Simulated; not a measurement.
Rough cost of magnetic runs on MnPt (P4/mmm), 2 threads of Intel(R) Xeon(R) Platinum 8488C (Sapphire Rapids), on a shared host.

```
Mn Pt
1.0
     2.83000   -2.83000    0.00000
     2.83000    2.83000    0.00000
     2.83000    0.00000    3.66000
Mn Pt
2 2
Direct
  0.00000 0.00000 0.00000
  0.50000 0.50000 0.00000
  0.75000 0.25000 0.50000
  0.25000 0.75000 0.50000
```

```
                      run  functional, mesh  k points solved  bands  iterations  wall time (s)  peak memory (GiB)
     PAW: start Mn1↑ Mn2↓        PBE, 9×9×9               75     45          12             14               0.62
    PAW: parallel moments        PBE, 9×9×9               75     45          12             12                0.6
 AE-PAW: parallel moments        PBE, 9×9×9               75     45          16             61                1.6
  AE-PAW: start Mn1↑ Mn2↓        PBE, 9×9×9               75     45          17             58                  2
PAW: no spin polarisation        PBE, 9×9×9               75     40           7            3.4               0.49
```
